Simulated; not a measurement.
MoS2 with Te replacing S: Gradients around a point defect

Defect: Te replacing S, neutral cell, 36 atoms; a supercell of MoS2 (space group P6_3/mmc) built from a structure deposited in the COD, with the ions relaxed around the defect (PBE).

```
Mo Te S
1.0
     9.50700    0.00000    0.00000
    -3.16900    5.48887    0.00000
     0.00000    0.00000   12.32400
Mo Te S
12 1 23
Direct
  0.11108 0.33331 0.24771
  0.11056 0.83292 0.24681
  0.44478 0.33349 0.24720
  0.44496 0.83381 0.24722
  0.77749 0.33361 0.24722
  0.77748 0.83262 0.24726
  0.22454 0.16412 0.75461
  0.22472 0.67286 0.75458
  0.55630 0.16774 0.75599
  0.55525 0.66592 0.75501
  0.88415 0.16307 0.75409
  0.88864 0.66651 0.75416
  0.11131 0.33355 0.59672
  0.11116 0.83335 0.62752
  0.44685 0.33325 0.62821
  0.44734 0.83738 0.62831
  0.77526 0.33322 0.62777
  0.77507 0.82952 0.62755
  0.22210 0.16706 0.12062
  0.22221 0.66616 0.12066
  0.55564 0.16678 0.12048
  0.55555 0.66661 0.12058
  0.88901 0.16671 0.12083
  0.88855 0.66646 0.12041
  0.11059 0.33295 0.87671
  0.11021 0.83268 0.88152
  0.44476 0.33397 0.88222
  0.44517 0.83347 0.88203
  0.77867 0.33501 0.88179
  0.77754 0.83213 0.88132
  0.22283 0.16538 0.37336
  0.22293 0.66893 0.37335
  0.55569 0.16689 0.37421
  0.55562 0.66659 0.37427
  0.88727 0.16545 0.37350
  0.88869 0.66652 0.37423
```

Atom numbers follow the list; atoms alike are taken as one site, whose name carries the number of the first.

The defect sits at fractional position (0.1113, 0.3336, 0.5967).

Level of theory: DFT, PBE, plane waves and PAW, scalar-relativistic, 420 eV cutoff, Γ-centred 3×4×2 k-points, Fermi–Dirac smearing 0.01 eV.

V_zz is the principal component of the electric field gradient with the largest magnitude, η = (V_xx − V_yy)/V_zz and C_Q = eQV_zz/h.

Moments used: Q(95Mo) = -22.00 mb; Q(33S) = -69.40 mb. A dash for C_Q marks nuclei without such a moment.

The last gradient column comes from a run on the pure host: its own cell of 6 atoms at the same lattice, PBE, 12×12×3 k-points, ions relaxed with PBE. Small differences can come from the two k-meshes.

Question: What gradients do the nuclei at and around the defect feel?

Answer: The run is not spin-polarised.

| site | atoms alike | distance (Å) | to the next image (Å) | V_zz (10²¹ V/m²) | η | C_Q (MHz) | V_zz (η) in the pure host |
| --- | --- | --- | --- | --- | --- | --- | --- |
| Te | 1 | 0.00 | 6.34 | -13.38 | 0.02 | – | S -5.30 (0.00) |
| Mo8 | 1 | 2.69 | 5.20 | -6.75 | 0.09 | 3.59 | -7.62 (0.00) |
| Mo7 | 1 | 2.69 | 5.20 | -6.76 | 0.09 | 3.60 | -7.62 (0.00) |
| Mo11 | 1 | 2.69 | 6.84 | -6.74 | 0.07 | 3.59 | -7.62 (0.00) |
| S14 | 1 | 3.19 | 3.19 | -5.81 | 0.32 | 9.74 | -5.30 (0.00) |
| S15 | 1 | 3.21 | 5.50 | -5.50 | 0.19 | 9.24 | -5.30 (0.00) |
| S17 | 1 | 3.22 | 5.50 | -5.54 | 0.18 | 9.30 | -5.30 (0.00) |
| S16 | 1 | 3.22 | 5.48 | -5.48 | 0.18 | 9.19 | -5.30 (0.00) |
| S18 | 1 | 3.22 | 5.48 | -5.53 | 0.17 | 9.29 | -5.30 (0.00) |
| Mo2 | 1 | 5.35 | 5.35 | -7.66 | 0.01 | 4.08 | -7.62 (0.00) |
| S21 | 1 | 7.61 | 7.61 | -5.28 | 0.03 | 8.85 | -5.30 (0.00) |

The nearest sites are listed, then the nearest (where missing) and the farthest of each element: 11 of 33 sites, with |V_zz| up to 7.71 on the others.

Against the pure host, among the host's own atoms, the gradient tensor moves most on Mo7 at 2.69 Å, by 1.52 along its most changed direction (V_zz from -7.62 to -6.76); on S21, the farthest listed (7.61 Å), it moves by 0.09.

The impurity has 3 Mo at 2.69 Å.

The defect repeats with the cell of 36 atoms, so it feels its images. S14, Mo2 and S21 lie about as near to a second image as to the first, so V_zz and η there (zeros too) aren't those beside a lone defect. The shape of the repeated cell lowers the symmetry of the defect's site from 3m to 1, so η and the spread among like neighbours partly reflect the cell. Without spin–orbit coupling the gradients at and beside Te can be off by some per cent, at some sites by more.

Of two timed runs behind this (inputs of 6 to 36 atoms), the shorter took 98 s of wall time and the longer 8.5 min, on 1 to 4 threads of Arm Neoverse N1 or Arm Neoverse V1. Launch command of the longer: `dft run input.yaml --threads 4 --pin off --max-ram 8192MiB --backend cpu --events-out ev --progress --plain --runs-dir out`. The machines were shared with other jobs. The program was a development build.
